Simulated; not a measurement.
# SnO (Pmn2_1): notebook

The runs below take SnO through band structure, phonons, with PBEsol.

Program: an electronic-structure code. These are calculated values, not measurements. Logs are shortened: lines on timing, memory, paths and dates and some standing lists are left out, and cuts for length are marked.

**1. The crystal as given**

Symmetry: Pmn2_1, No. 31, orthorhombic system. Conventional cell: a = 3.355 Å, b = 5.674 Å, c = 4.222 Å, α = 90.00°, β = 90.00°, γ = 90.00°. Sn (site symmetry m) has 3 O at 2.15 to 2.16 Å as nearest neighbours. Around O (site symmetry m) lie 3 Sn at 2.15 to 2.16 Å.

The cell comes from a database or a generator and needn't be the stable form of this composition.

**2. Band structure, PBEsol, spin-orbit coupling, no magnetisation**

File input.yaml:

```yaml
crystal:
  lattice:
    - [3.355005, 0.0, 0.0]
    - [0.0, 5.674104, 0.0]
    - [0.0, 0.0, 4.22197]
  atoms:
    - { symbol: Sn, position: [0.5, 0.768091, 0.013144] }
    - { symbol: Sn, position: [0.0, 0.231909, 0.513144] }
    - { symbol: O, position: [0.5, 0.10875, 0.236857] }
    - { symbol: O, position: [0.0, 0.89125, 0.736857] }
hamiltonian:
  xc: pbesol
  pseudopotentials: { kind: paw_fr }
magnetization:
  noncollinear: true
  spin_orbit: true
kpoints:
  mp_grid: { grid: [8, 5, 6] }
  band_path:
    path:
      - [[0.0, 0.0, 0.0], [-0.5, 0.0, 0.0], [-0.5, 0.0, -0.5], [0.0, 0.0, -0.5], [0.0, 0.0, 0.0], [0.0, -0.5, 0.0], [-0.5, -0.5, 0.0], [-0.5, -0.5, -0.5], [0.0, -0.5, -0.5], [0.0, -0.5, 0.0]]
      - [[0.0, 0.0, -0.5], [0.0, -0.5, -0.5]]
      - [[-0.5, -0.5, 0.0], [-0.5, 0.0, 0.0]]
      - [[-0.5, 0.0, -0.5], [-0.5, -0.5, -0.5]]
    npoints: 14
scf:
  occupations: { method: fermi_dirac, width: 0.05 }
  n_extra_bands: 10
output:
  forces: true
  stress: true
  eigenvalues: true
  fatbands: false
  write_density: true
  write_potential: true
  elf: true
  volumetric_format: npy
```

Potentials or basis: built-in PAW.

On the command line:

```sh
> dft run input.yaml --threads 2 --pin off --max-ram 5632MiB --backend cpu --events-out ev --progress --plain --runs-dir out
```

Output:

```text
Warning: RAYON_NUM_THREADS=2 ignored (pool sized by the plan → 2); use --threads N
scf.n_extra_bands = 10 over 40 filled bands (N_el = 40.0): the run solves 50 bands
Engine: dft, aarch64-unknown-linux-gnu
Pseudopotentials: kind: paw_fr
Pseudopotential: Sn, paw_fr, valence charge 14, recommended cutoff 420 eV (normal), Sn.paw#standard-fr
Pseudopotential: O, paw_fr, valence charge 6, recommended cutoff 420 eV (normal), O.paw#standard-fr
Functional definition: PBEsol
  exchange = pbesol_x
  correlation = pbesol_c
non-collinear run that drives no moment, with spin-orbit: no starting moment large enough to seed its density (crystal.atoms[].spin), no starting occupations that ask for one, no magnetisation constraint and no magnetic field, so the semilocal B_xc is pinned to zero
Crystal: 4 atoms, lattice volume = 80.372 Å³
Basis set: ecut = 420 eV, 1551 PW (Γ), exchange–correlation on 48×80×60 points (8 copies of the dense FFT grid, shifted against one another)
Bands: 50, of which v1, the nominal top of the filled ones, is band 40 counted from 1 (39 counted from 0)
Symmetry: 4 space group operations + 4 with time reversal
Magnetic group: BNS 31.124 (UNI 222), of the structure as read, at distance tolerance 4.3e-5 Å
k-points: 60 of 240 (time reversal used)
Projection manifold: j_resolved (fully-relativistic pseudo-atomic orbitals)
Non-local potential: Sn, projectors of the file, l = 0: 2, l = 1: 4, l = 2: 4, l = 3: 4
Non-local potential: O, projectors of the file, l = 0: 2, l = 1: 4, l = 2: 2
PAW form: soft (Blöchl's): semilocal exchange-correlation on the pseudo side does not see the compensation charge
PAW frozen core: Sn, regenerated for the run's functional, and the local potential with it (the file was generated under x = pbe(κ = 0.804, μ = 0.2195149727645171), c = pbe(β = 0.06672455060314922))
PAW frozen core: O, regenerated for the run's functional, and the local potential with it (the file was generated under x = pbe(κ = 0.804, μ = 0.2195149727645171), c = pbe(β = 0.06672455060314922))
PAW one-centre angular grid: Sn, 590 points (default); XC on 64 Gauss nodes
PAW one-centre angular grid: O, 110 points (default); XC on 64 Gauss nodes
Initial density: superposition of atomic densities (chi_scale 0.1, normalization cell, long waves kept (reshape's long-wave potential 0.31 eV rms))
Initial wavefunctions: pseudopotential atomic-orbital guess
Functional: x = pbesol(κ = 0.804, μ = 0.12345679012345678), c = pbesol(β = 0.046)
SCF iter   1: F=—  HF=-13025.839301 eV  |F-HF|=—  |Δ(HF+E_count)|=         —  Δρ=5.15e-2  dr2=2.63e0  dr2_m=0.00e0 (ungated)  ethr=3.10e-3  |M|=0.00e0 ∫|m|=0.00e0 μB  |m|>n=0.0e0 m-floor=0.0e0 τ_xc=0.0e0  β_m=0.30  ⟨swp⟩=8.5  Hψ=15508  notcnv=0  defer=17
preconditioner: auto → Resta (q_TF=auto, 2.429 Å⁻¹)  ε∞=3.0  [insulator: Δε(μ)=1.332 eV  Ē_g=18.403 eV  σ=0.050 eV  W_gap=1.00  n_scr=20 (ndim 8)  ℏωp=26.2 eV  f_vac=0.000  D(μ)=0.00/eV (n_scr^D=0)  ε∞_Penn≈3.0]
spin=Noncollinear: Resta preconditioning applied to the charge; magnetization (m_x, m_y, m_z) channels mix plain (no charge-response kernel on spin).
SCF iter   2: F=—  HF=-13025.370618 eV  |F-HF|=—  |Δ(HF+E_count)|=   4.69e-1  Δρ=2.82e-2  dr2=7.93e-1  dr2_m=0.00e0 (ungated)  ethr=3.10e-3  |M|=0.00e0 ∫|m|=0.00e0 μB  |m|>n=0.0e0 m-floor=0.0e0 τ_xc=0.0e0  β_m=0.44  ⟨swp⟩=3.9  Hψ=6547  notcnv=0  defer=226
SCF iter   3: F=—  HF=-13025.186457 eV  |F-HF|=—  |Δ(HF+E_count)|=   1.84e-1  Δρ=1.35e-2  dr2=1.34e-1  dr2_m=0.00e0 (ungated)  ethr=1.98e-3  |M|=0.00e0 ∫|m|=0.00e0 μB  |m|>n=0.0e0 m-floor=0.0e0 τ_xc=0.0e0  β_m=0.49  ⟨swp⟩=3.6  Hψ=5676  notcnv=0  defer=226
SCF iter   4: F=—  HF=-13025.162431 eV  |F-HF|=—  |Δ(HF+E_count)|=   2.40e-2  Δρ=3.68e-3  dr2=1.01e-2  dr2_m=0.00e0 (ungated)  ethr=3.34e-4  |M|=0.00e0 ∫|m|=0.00e0 μB  |m|>n=0.0e0 m-floor=0.0e0 τ_xc=0.0e0  β_m=0.65  ⟨swp⟩=4.0  Hψ=6296  notcnv=0  defer=226
SCF iter   5: F=—  HF=-13025.163106 eV  |F-HF|=—  |Δ(HF+E_count)|=   6.75e-4  Δρ=7.54e-4  dr2=4.08e-4  dr2_m=0.00e0 (ungated)  ethr=2.51e-5  |M|=0.00e0 ∫|m|=0.00e0 μB  |m|>n=0.0e0 m-floor=0.0e0 τ_xc=0.0e0  β_m=0.79  ⟨swp⟩=2.1  Hψ=5400  notcnv=0  defer=218
SCF iter   6: F=—  HF=-13025.163394 eV  |F-HF|=—  |Δ(HF+E_count)|=   2.88e-4  Δρ=1.47e-4  dr2=1.33e-5  dr2_m=0.00e0 (ungated)  ethr=1.02e-6  |M|=0.00e0 ∫|m|=0.00e0 μB  |m|>n=0.0e0 m-floor=0.0e0 τ_xc=0.0e0  β_m=0.90  ⟨swp⟩=2.0  Hψ=3734  notcnv=0  defer=218
SCF iter   7: F=—  HF=-13025.163407 eV  |F-HF|=—  |Δ(HF+E_count)|=   1.37e-5  Δρ=3.71e-5  dr2=1.03e-6  dr2_m=0.00e0 (ungated)  ethr=3.33e-8  |M|=0.00e0 ∫|m|=0.00e0 μB  |m|>n=0.0e0 m-floor=0.0e0 τ_xc=0.0e0  β_m=0.86  ⟨swp⟩=2.0  Hψ=5221  notcnv=0  defer=218
SCF iter   8: F=-13025.163407 eV  HF=-13025.163407 eV  |F-HF|=2.96e-8  |Δ(HF+E_count)|=   1.63e-7  Δρ=7.79e-6  dr2=4.33e-8  dr2_m=0.00e0 (ungated)  ethr=2.50e-10  |M|=0.00e0 ∫|m|=0.00e0 μB  |m|>n=0.0e0 m-floor=0.0e0 τ_xc=0.0e0  ⟨swp⟩=17.5  Hψ=24448  notcnv=0
SCF 1 converged in 8 iterations: F = -13025.163407 eV  dr2 = 4.33e-8
NSCF: frozen V_eff on 172 k-points
SCF converged after 8 iterations
Magnetization: |M| = 0.0000 μB,  M = (+0.0000, +0.0000, +0.0000) μB
Absolute magnetization: 0.0000 μB (∫|m|)
  site 0: m = (+0.0000, +0.0000, +0.0000) μB, |m| = 0.0000 μB  (R = 0.89 Å)
  site 1: m = (+0.0000, +0.0000, +0.0000) μB, |m| = 0.0000 μB  (R = 0.89 Å)
  site 2: m = (+0.0000, +0.0000, +0.0000) μB, |m| = 0.0000 μB  (R = 0.89 Å)
  site 3: m = (+0.0000, +0.0000, +0.0000) μB, |m| = 0.0000 μB  (R = 0.89 Å)
Free energy (F): -13025.163407 eV
Harris-Foulkes:  -13025.163407 eV  (|F-HF|=2.96e-8)
Internal energy: -13025.163407 eV  (E = F + TS)
E sigma→0 (E₀):  -13025.163407 eV
Entropy (-TS):   -0.000000 eV (-0.000 meV/atom)
Fermi energy:    7.836196 eV
--- Per-component energies (eV) ---
  E_band       = -258.929237
  E_kinetic    = 719.769444
  E_local      = -3020.597161  (includes V_loc(G=0)·N_el)
  E_nonlocal   = 36.276773
  E_hartree    = 1581.624837
  E_xc         = -903.389273
  E_vxc        = -378.939675  (∫ρ·V_xc dr)
  E_paw        = -8437.867543  (= ΣΔE_a)
  E_vpaw       = -778.689378  (= ΣTr[D̂ρ^β])
  E_aug_tail   = 0.004808  (compensation charges beyond the density's cutoff)
  E_ewald      = -3001.632174
  E_core_change = 0.646882  (= ΣΔE_core)
  E_smearing   = -0.000000  (= −TS)
  E_closure    = 0.000000  (closes the sum)
  Σ components = -13025.163407   (vs F -13025.163407, Δ=0.00e0)
--- Forces (eV/Å), atoms counted from 1 ---
  atom   1  Sn     0.00000000     0.41179056    -0.12754527
  atom   2  Sn     0.00000000    -0.41179056    -0.12754527
  atom   3  O      0.00000000    -0.12037131     0.12742583
  atom   4  O      0.00000000     0.12037131     0.12742583
  max |Σ_I F_I| component: 2.39e-4 eV/Å
--- Stress (GPa, compression-positive) ---
       -3.797722       0.000000       0.000000
        0.000000      -2.842459       0.000000
        0.000000       0.000000      -2.711387
  P = ⅓ Tr σ = -3.1172 GPa (-31.172 kbar)
--- Band table (eV; the first three rows and the last of 60) ---
  k-point 0: bands = ["-14.3169", "-14.3169", "-14.1830", "-14.1830", "-14.1221", "-14.1221", "-14.0814", "-14.0814", "-13.3249", "-13.3249", "-13.1870", "-13.1870", "-13.1224", "-13.1224", "-13.0625", "-13.0625", "-13.0436", "-13.0436", "-13.0148", "-13.0148", "-11.5220", "-11.5220", "-9.7799", "-9.7799", "-0.3633", "-0.3633", "1.3576", "1.3576", "2.9167", "2.9167", "3.3322", "3.3322", "3.6601", "3.6601", "4.5216", "4.5216", "5.1101", "5.1101", "7.1444", "7.1444", "9.7292", "9.7292", "10.2961", "10.2961", "12.7829", "12.7829", "13.1569", "13.1569", "15.1430", "15.1430"]
  k-point 1: bands = ["-14.3077", "-14.3077", "-14.1896", "-14.1896", "-14.1208", "-14.1208", "-14.0876", "-14.0876", "-13.3197", "-13.3197", "-13.1995", "-13.1995", "-13.1209", "-13.1209", "-13.0756", "-13.0756", "-13.0419", "-13.0419", "-13.0181", "-13.0181", "-11.3926", "-11.3926", "-9.8908", "-9.8908", "-0.3171", "-0.3171", "1.2503", "1.2503", "2.8463", "2.8463", "3.4185", "3.4185", "3.7931", "3.7931", "4.4526", "4.4526", "5.3169", "5.3169", "6.6848", "6.6848", "9.6897", "9.6897", "10.3625", "10.3625", "12.1685", "12.1685", "13.0440", "13.0440", "15.0959", "15.0959"]
  k-point 2: bands = ["-14.2819", "-14.2819", "-14.2112", "-14.2112", "-14.1171", "-14.1171", "-14.1002", "-14.1002", "-13.3034", "-13.3034", "-13.2346", "-13.2346", "-13.1164", "-13.1164", "-13.0963", "-13.0963", "-13.0365", "-13.0365", "-13.0236", "-13.0236", "-11.0566", "-11.0566", "-10.1963", "-10.1963", "-0.1284", "-0.1284", "0.8145", "0.8145", "3.1021", "3.1021", "3.6518", "3.6518", "4.0147", "4.0147", "4.2532", "4.2532", "5.5297", "5.5297", "5.8142", "5.8142", "9.6503", "9.6503", "10.1700", "10.1700", "11.7673", "11.7673", "12.8869", "12.8869", "15.0367", "15.0367"]
  k-point 59: bands = ["-14.3065", "-14.3065", "-14.2843", "-14.2843", "-14.1318", "-14.1318", "-14.0822", "-14.0822", "-13.3210", "-13.3210", "-13.3175", "-13.3175", "-13.1177", "-13.1177", "-13.0710", "-13.0710", "-13.0253", "-13.0253", "-13.0091", "-13.0091", "-10.0359", "-10.0359", "-10.0160", "-10.0160", "-0.1213", "-0.1213", "-0.0861", "-0.0861", "2.9324", "2.9324", "2.9664", "2.9664", "3.7343", "3.7343", "3.7719", "3.7719", "6.6460", "6.6460", "6.6684", "6.6684", "9.3994", "9.3994", "9.5048", "9.5048", "11.2709", "11.2709", "11.5173", "11.5173", "13.1789", "13.1789"]
```

It took 78 s on 2 threads of Arm Neoverse V2, shared host; peak memory 1 GiB.

Results:

- Free energy: -13025.1634 eV
- Pressure: -3.1 GPa
- Largest force: 0.431 eV/Å
- Band gap on the k mesh: 1.37 eV, indirect (least direct gap 1.94 eV)
- Band gap along the path: 1.23 eV, indirect (least direct gap 1.85 eV)

Forces in eV/Å, atoms in the order of the input:
```
Sn   0.000  0.412 -0.128
Sn   0.000 -0.412 -0.128
O    0.000 -0.120  0.127
O    0.000  0.120  0.127
```

Stress tensor (GPa, compression positive):
```
-3.80  0.00  0.00
 0.00 -2.84  0.00
 0.00  0.00 -2.71
```

Levels at the corners of the path, in eV from the valence-band top:
```csv
point,band 37,band 38,band 39,band 40,band 41,band 42,band 43,band 44
Γ,-2.03,-2.03,0.00,0.00,2.58,2.58,3.15,3.15
X,-1.26,-1.26,-1.24,-1.24,2.50,2.50,2.56,2.56
S,-1.08,-1.08,-1.07,-1.07,1.97,1.97,2.14,2.14
Y,-1.66,-1.66,-1.66,-1.66,2.62,2.62,2.62,2.62
Γ,-2.03,-2.03,0.00,0.00,2.58,2.58,3.15,3.15
Z,-1.58,-1.58,-1.37,-1.37,3.25,3.25,3.87,3.87
U,-0.91,-0.91,-0.91,-0.91,1.75,1.75,1.93,1.93
R,-0.44,-0.44,-0.42,-0.42,2.35,2.35,2.41,2.41
T,-1.50,-1.50,-1.50,-1.50,1.88,1.88,1.88,1.88
Z,-1.58,-1.58,-1.37,-1.37,3.25,3.25,3.87,3.87
Y,-1.66,-1.66,-1.66,-1.66,2.62,2.62,2.62,2.62
T,-1.50,-1.50,-1.50,-1.50,1.88,1.88,1.88,1.88
U,-0.91,-0.91,-0.91,-0.91,1.75,1.75,1.93,1.93
X,-1.26,-1.26,-1.24,-1.24,2.50,2.50,2.56,2.56
S,-1.08,-1.08,-1.07,-1.07,1.97,1.97,2.14,2.14
R,-0.44,-0.44,-0.42,-0.42,2.35,2.35,2.41,2.41
```

Caveat: the k mesh misses the band edges, so the gap on the mesh is wider than the one along the path; the pressure holds a Pulay correction of +0.4 GPa for the finite cutoff; the PAW data sets come from PBE, with cores solved anew for the run's functional, which leaves a small shift of forces and pressure.

(Continued in part 2 of 2.)
